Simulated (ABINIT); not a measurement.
# CrClO (Pmmn) in ABINIT: optical spectrum with LDA

Aim: the optical spectrum of CrClO with LDA.

All numbers are computed with ABINIT 10.8.3 (patched build); they aren't measurements. Logs are shortened: lines on timing, memory, paths and dates and some standing lists are left out, and cuts for length are marked. The log counts tension as positive stress, the text compression.

**1. Starting point**

It takes space group Pmmn (No. 59, orthorhombic). The conventional cell has a = 3.190 Å, b = 3.867 Å, c = 7.952 Å, α = 90.00°, β = 90.00°, γ = 90.00°. Around Cr (site symmetry mm2) lie 4 O at 1.98 to 2.03 Å. Around Cl (site symmetry mm2) lie 2 Cr at 2.32 Å. O (site symmetry mm2) is surrounded by 4 Cr at 1.98 to 2.03 Å.

The cell is a database's computed one.

**2. Optical spectrum, LDA, collinear spin, ferromagnetic start**

Contents of run.abi:

```
# Datasets
ndtset 3

# Pseudopotentials
pp_dirpath "./"
pseudos "Cr.upf, Cl.upf, O.upf"

# Structure
acell 3*1.0
rprim
     6.0283692386     0.0000000000     0.0000000000
     0.0000000000     7.3067404649     0.0000000000
     0.0000000000     0.0000000000    15.0279722485
ntypat 3
znucl 24 17 8
natom 6
typat 1 1 2 2 3 3
chkprim 0
chksymtnons 0
tolsym 1.0e-6
xred
            1/2            1/2   0.8939596800
            0.0            0.0   0.1060403200
            1/2            0.0   0.3185780600
            0.0            1/2   0.6814219400
            0.0            1/2   0.0521821000
            1/2            0.0   0.9478179000

# Plane-wave basis
ecut 47.0

# k points
ngkpt 8 8 4
nshiftk 1
shiftk 0.5 0.5 0.5
istwfk *1

# Exchange and correlation
ixc 7

# Bands and occupations
occopt 3
tsmear 0.00183747

# Spin
nsppol 2
spinat
     0.0000000000     0.0000000000     3.0000000000
     0.0000000000     0.0000000000     3.0000000000
     0.0000000000     0.0000000000     0.0000000000
     0.0000000000     0.0000000000     0.0000000000
     0.0000000000     0.0000000000     0.0000000000
     0.0000000000     0.0000000000     0.0000000000

# SCF cycle
nstep 80

# Output
iomode 3
prteig 0
prtebands 0

# Dataset 1: ground state
nband1 34
tolvrs1 1.0e-12
prtden1 1
prtwf1 0
kptopt1 1

# Dataset 2: empty bands at fixed density
iscf2 -3
getden2 1
nband2 43
nbdbuf2 4
tolwfr2 1.0e-12
nstep2 120
prtden2 0
kptopt2 1

# Dataset 3: wave functions and velocity matrix elements in the full zone
optdriver3 8
wfk_task3 "wfk_optics_fullbz"
getwfk3 2
nband3 39
kptopt3 1
prtevk3 1
inclvkb3 2
```

Contents of optic.abi:

```
&FILES
 ddkfile_1 = 'runo_DS3_1_EVK.nc',
 ddkfile_2 = 'runo_DS3_2_EVK.nc',
 ddkfile_3 = 'runo_DS3_3_EVK.nc',
 wfkfile = 'runo_DS3_WFK.nc'
/
&PARAMETERS
 broadening = 0.003675,
 domega = 0.002,
 maxomega = 0.8,
 scissor = 0.000000,
 tolerance = 0.002
/
&COMPUTATIONS
 num_lin_comp = 3,
 lin_comp = 11,22,33,
 num_nonlin_comp = 0
/
```

Potentials or basis: PseudoDojo NC SR LDA v0.4.1 standard.

Run with:

```sh
$ mpirun --bind-to none -np 4 abinit run.abi > log 2>&1
$ optic optic.abi > optic.log 2>&1
```

run.abo:

```text
.Version 10.8.3 of ABINIT
 DATASET    1 : space group Pm m n (# 59); Bravais oP (primitive ortho.)
================================================================================
 Values of the parameters that define the memory need for DATASET  1.
     intxc =       0    ionmov =       0      iscf =       7    lmnmax =       6
     lnmax =       6     mgfft =      96  mpssoang =       3    mqgrid =    4638
     natom =       6  nloc_mem =       1    nspden =       2   nspinor =       1
    nsppol =       2      nsym =       8    n1xccc =    2501    ntypat =       3
    occopt =       3   xclevel =       1
       mpw =       10213          nfft =      184320          nkpt =          32
================================================================================
================================================================================
[... 13 lines left out ...]
 DATASET    3 : space group Pm m n (# 59); Bravais oP (primitive ortho.)
================================================================================
 Values of the parameters that define the memory need for DATASET  3.
     intxc =       0    ionmov =       0      iscf =       7    lmnmax =       6
     lnmax =       6     mgfft =      96  mpssoang =       3    mqgrid =    4638
     natom =       6  nloc_mem =       1    nspden =       2   nspinor =       1
    nsppol =       2      nsym =       8    n1xccc =    2501    ntypat =       3
    occopt =       3   xclevel =       1
       mpw =       10213          nfft =      184320          nkpt =          32
================================================================================
================================================================================

--------------------------------------------------------------------------------
------------- Echo of variables that govern the present computation ------------
--------------------------------------------------------------------------------
 -outvars: echo values of preprocessed input variables --------
            acell      1.0000000000E+00  1.0000000000E+00  1.0000000000E+00 Bohr
              amu      5.19961000E+01  3.54527000E+01  1.59994000E+01
          chkprim           0
      chksymtnons           0
             ecut      4.70000000E+01 Hartree
           getden1          0
           getden2          1
           getden3          0
           getwfk1          0
           getwfk2          0
           getwfk3          2
             iscf1          7
             iscf2         -3
             iscf3          7
              ixc           7
           jdtset        1    2    3
         kptrlatt        8    0    0      0    8    0      0    0    4
          kptrlen      4.82269539E+01
            natom           6
            nband1         34
            nband2         43
            nband3         39
           nbdbuf1          0
           nbdbuf2          4
           nbdbuf3          0
           ndtset           3
            ngfft          40      48      96
             nkpt          32
           nspden           2
           nsppol           2
            nstep1         80
            nstep2        120
            nstep3         80
             nsym           8
           ntypat           3
           occopt           3
        optdriver1          0
        optdriver2          0
        optdriver3          8
           prtden1          1
           prtden2          0
           prtden3          1
        prtebands           0
           prteig           0
           prtevk1          0
           prtevk2          0
           prtevk3          1
            prtwf1          0
            prtwf2          1
            prtwf3          1
            rprim      6.0283692386E+00  0.0000000000E+00  0.0000000000E+00
                       0.0000000000E+00  7.3067404649E+00  0.0000000000E+00
                       0.0000000000E+00  0.0000000000E+00  1.5027972248E+01
           shiftk      5.00000000E-01  5.00000000E-01  5.00000000E-01
          spgroup          59
           spinat      0.0000000000E+00  0.0000000000E+00  3.0000000000E+00
                       0.0000000000E+00  0.0000000000E+00  3.0000000000E+00
                       0.0000000000E+00  0.0000000000E+00  0.0000000000E+00
                       0.0000000000E+00  0.0000000000E+00  0.0000000000E+00
                       0.0000000000E+00  0.0000000000E+00  0.0000000000E+00
                       0.0000000000E+00  0.0000000000E+00  0.0000000000E+00
           tolsym      1.00000000E-06
           tolvrs1     1.00000000E-12
           tolvrs2     0.00000000E+00
           tolvrs3     0.00000000E+00
           tolwfr1     0.00000000E+00
           tolwfr2     1.00000000E-12
[... 396 lines left out ...]

 Mean square residual over all n,k,spin=   53.503E-14; max=  99.850E-14
 reduced coordinates (array xred) for    6 atoms
       0.500000000000      0.500000000000      0.893959680000
       0.000000000000      0.000000000000      0.106040320000
       0.500000000000      0.000000000000      0.318578060000
       0.000000000000      0.500000000000      0.681421940000
       0.000000000000      0.500000000000      0.052182100000
       0.500000000000      0.000000000000      0.947817900000

 cartesian coordinates (angstrom) at end:
    1      1.59503780890580     1.93328026869238     7.10917898532220
    2      0.00000000000000     0.00000000000000     0.84328144927167
    3      1.59503780890580     0.00000000000000     2.53347941747967
    4      0.00000000000000     1.93328026869238     5.41898101711420
    5      0.00000000000000     1.93328026869238     0.41497608564402
    6      1.59503780890580     0.00000000000000     7.53748434894985
 length scales=  1.000000000000  1.000000000000  1.000000000000 bohr
              =  0.529177210544  0.529177210544  0.529177210544 angstroms
 Eigenvalues (hartree) for nkpt=  32  k points, SPIN UP:
 kpt#   1, nband= 43, wtk=  0.03125, kpt=  0.0625  0.0625  0.1250 (reduced coord)
  -2.52088   -2.52027   -1.48289   -1.48264   -1.48224   -1.48068   -1.48046   -1.48028
  -0.57573   -0.52914   -0.42759   -0.42323   -0.10989   -0.09097   -0.07146   -0.06915
  -0.02600   -0.00250    0.01951    0.02348    0.02751    0.02906    0.03873    0.05189
   0.08560    0.10252    0.11273    0.11337    0.13378    0.14609    0.17961    0.19742
   0.20318    0.20532    0.31991    0.37846    0.43141    0.45347    0.47830    0.50455
   0.51509    0.53403    0.55385
      occupation numbers for kpt#   1
   1.00000    1.00000    1.00000    1.00000    1.00000    1.00000    1.00000    1.00000
   1.00000    1.00000    1.00000    1.00000    1.00000    1.00000    1.00000    1.00000
   1.00000    1.00000    1.00000    1.00000    1.00000    1.00000    1.00000    1.00000
   1.00000    1.00000    1.00000    1.00000    1.00000    0.99919    0.00001    0.00000
   0.00000    0.00000    0.00000    0.00000    0.00000    0.00000    0.00000    0.00000
   0.00000    0.00000    0.00000
 prteigrs : prtvol=0 or 1, do not print more k-points.

 Eigenvalues (hartree) for nkpt=  32  k points, SPIN DOWN:
 kpt#   1, nband= 43, wtk=  0.03125, kpt=  0.0625  0.0625  0.1250 (reduced coord)
  -2.41132   -2.41062   -1.37412   -1.37389   -1.37321   -1.37222   -1.37085   -1.37051
  -0.57062   -0.52591   -0.42516   -0.42069   -0.09177   -0.07354   -0.05351   -0.05059
  -0.00752    0.00473    0.02566    0.03590    0.03903    0.04255    0.04871    0.05896
   0.18755    0.19387    0.20145    0.22538    0.22861    0.23503    0.25280    0.26107
   0.26147    0.26500    0.32975    0.38539    0.44544    0.46821    0.49344    0.51609
   0.52706    0.55503    0.57300
      occupation numbers for kpt#   1
   1.00000    1.00000    1.00000    1.00000    1.00000    1.00000    1.00000    1.00000
   1.00000    1.00000    1.00000    1.00000    1.00000    1.00000    1.00000    1.00000
   1.00000    1.00000    1.00000    1.00000    1.00000    1.00000    1.00000    1.00000
   0.00000    0.00000    0.00000    0.00000    0.00000    0.00000    0.00000    0.00000
   0.00000    0.00000    0.00000    0.00000    0.00000    0.00000    0.00000    0.00000
   0.00000    0.00000    0.00000
 prteigrs : prtvol=0 or 1, do not print more k-points.

--- !EnergyTerms
iteration_state     : {dtset: 2, }
comment             : Components of total free energy in Hartree
kinetic             :  1.10631268724161E+02
hartree             :  1.30955195511763E+02
xc                  : -4.32971809173375E+01
Ewald energy        : -8.82698445721848E+01
psp_core            :  5.30228870467645E+00
local_psp           : -3.44671727389034E+02
non_local_psp       : -1.45173407381214E+01
internal            : -2.43867340676078E+02
'-kT*entropy'       : -3.36053087845285E-06
total_energy        : -2.43867344036609E+02
...

--- !EnergyTermsDC
iteration_state     : {dtset: 2, }
comment             : '"Double-counting" decomposition of free energy'
band_energy         : -3.06215968795793E+01
Ewald energy        : -8.82698445721848E+01
psp_core            :  5.30228870467645E+00
xc_dc               : -1.30278187029881E+02
internal            : -2.43867339776969E+02
'-kT*entropy'       : -3.36053087845285E-06
total_energy_dc     : -2.43867343137500E+02
...

================================================================================
== DATASET  3 ==================================================================

--- !DatasetInfo
iteration_state: {dtset: 3, }
dimensions: {natom: 6, nkpt: 32, mband: 39, nsppol: 2, nspinor: 1, nspden: 2, mpw: 10213, }
cutoff_energies: {ecut:  47.0, pawecutdg:  -1.0, }
electrons: {nelect:   5.40000000E+01, charge:   0.00000000E+00, occopt:   3.00000000E+00, tsmear:   1.83747000E-03, }
meta: {optdriver: 8, wfk_task: 7, }
...

 mkfilename : getwfk/=0, take file _WFK from output of DATASET   2.

 Exchange-correlation functional for the present dataset will be:
  LDA: Perdew-Wang 92 LSD fit to Ceperley-Alder data - ixc=7
  J.P.Perdew and Y.Wang, PRB 45, 13244 (1992)

--------------------------------------------------------------------------------

 Computation of velocity matrix elements (DDK)

 Parameters extracted from the Abinit header:
    ecut:     47.0
    nkpt:    256
    mband:   43
    nsppol:  2
    nspinor: 1
    useylm:  0
    inclvkb: 2
    bmin: 1, bmax: 43
    Computing diagonal and off-diagonal matrix elements
    Between band index bmin: 1, bmax: 43

== END DATASET(S) ==============================================================
================================================================================

 -outvars: echo values of variables after computation  --------
            acell      1.0000000000E+00  1.0000000000E+00  1.0000000000E+00 Bohr
           etotal1    -2.4386734314E+02
           etotal2    -2.4386734314E+02
           etotal3     0.0000000000E+00
            fcart1     4.3619364486E-32  3.1939187145E-31  3.6382344361E-03
                      -2.1809682243E-31 -1.1246192657E-31 -3.6382344361E-03
                       4.3619364486E-32 -1.1246192657E-31 -8.7827549968E-03
                       4.3619364486E-32 -1.1246192657E-31  8.7827549968E-03
                       4.3619364486E-32 -1.1246192657E-31 -6.6529686579E-03
                       4.3619364486E-32  1.3045583482E-31  6.6529686579E-03
            fcart3     0.0000000000E+00  0.0000000000E+00  0.0000000000E+00
                       0.0000000000E+00  0.0000000000E+00  0.0000000000E+00
                       0.0000000000E+00  0.0000000000E+00  0.0000000000E+00
                       0.0000000000E+00  0.0000000000E+00  0.0000000000E+00
                       0.0000000000E+00  0.0000000000E+00  0.0000000000E+00
                       0.0000000000E+00  0.0000000000E+00  0.0000000000E+00
            rprim      6.0283692386E+00  0.0000000000E+00  0.0000000000E+00
                       0.0000000000E+00  7.3067404649E+00  0.0000000000E+00
                       0.0000000000E+00  0.0000000000E+00  1.5027972248E+01
           strten1     2.4062065134E-04  2.4126620575E-04  1.9598590685E-04
                       0.0000000000E+00  0.0000000000E+00  0.0000000000E+00
           strten3     0.0000000000E+00  0.0000000000E+00  0.0000000000E+00
                       0.0000000000E+00  0.0000000000E+00  0.0000000000E+00
           xangst      1.5950378089E+00  1.9332802687E+00  7.1091789853E+00
                       0.0000000000E+00  0.0000000000E+00  8.4328144927E-01
                       1.5950378089E+00  0.0000000000E+00  2.5334794175E+00
                       0.0000000000E+00  1.9332802687E+00  5.4189810171E+00
                       0.0000000000E+00  1.9332802687E+00  4.1497608564E-01
                       1.5950378089E+00  0.0000000000E+00  7.5374843489E+00
             xred      5.0000000000E-01  5.0000000000E-01  8.9395968000E-01
                       0.0000000000E+00  0.0000000000E+00  1.0604032000E-01
                       5.0000000000E-01  0.0000000000E+00  3.1857806000E-01
                       0.0000000000E+00  5.0000000000E-01  6.8142194000E-01
                       0.0000000000E+00  5.0000000000E-01  5.2182100000E-02
                       5.0000000000E-01  0.0000000000E+00  9.4781790000E-01
 Calculation completed.
```

Wall time 15 min (4 MPI ranks of Arm Neoverse V1, shared host); peak memory 4.4 GiB.

Results:

```yaml
Free_energy: -6635.9685 eV
Pressure: -6.6 GPa
Largest_force: 0.452 eV/Å
Net_moment: 6.00 μB per cell
Site_moments: Cr +2.65; Cl +0.01; O +0.03 μB
```

Forces in eV/Å, atoms in the order of the input:
```
Cr   0.000  0.000  0.187
Cr   0.000  0.000 -0.187
Cl   0.000  0.000 -0.452
Cl   0.000  0.000  0.452
O    0.000  0.000 -0.342
O    0.000  0.000  0.342
```

Dielectric function (mean over the directions given):
| energy (eV) | real part | imaginary part |
| --- | --- | --- |
| 0.33 | 6.99 | 0.18 |
| 0.98 | 6.24 | 1.79 |
| 1.63 | 7.28 | 4.50 |
| 2.29 | 4.27 | 3.08 |
| 2.94 | 3.92 | 1.38 |
| 3.70 | 6.90 | 1.44 |
| 4.35 | 5.94 | 4.65 |
| 5.01 | 2.06 | 5.87 |
| 5.66 | 1.88 | 3.94 |
| 6.31 | 1.55 | 4.05 |
| 7.08 | 1.04 | 3.15 |
| 7.73 | 0.40 | 3.11 |
| 8.38 | 0.85 | 2.68 |
| 9.03 | 0.70 | 2.00 |
| 9.69 | 1.51 | 2.50 |
| 10.45 | 1.19 | 2.34 |
| 11.10 | 0.88 | 2.89 |
| 11.76 | 0.70 | 2.82 |
| 12.41 | -0.28 | 2.79 |
| 13.06 | -0.29 | 2.67 |
| 13.82 | -0.97 | 2.07 |
| 14.48 | -0.93 | 1.70 |
| 15.13 | -1.04 | 1.32 |
| 15.78 | -0.95 | 0.67 |
| 16.44 | -0.59 | 0.40 |
| 17.20 | -0.38 | 0.24 |
| 17.85 | -0.21 | 0.17 |
| 18.50 | -0.06 | 0.06 |
| 19.16 | 0.10 | 0.04 |
| 19.92 | 0.24 | 0.04 |

Caveat: the intraband (Drude) term is left out; spectra need much finer meshes, so this one isn't converged; independent-particle spectra lack excitons; only a ferromagnetic start was run, and an antiferromagnetic order may lie lower in energy.
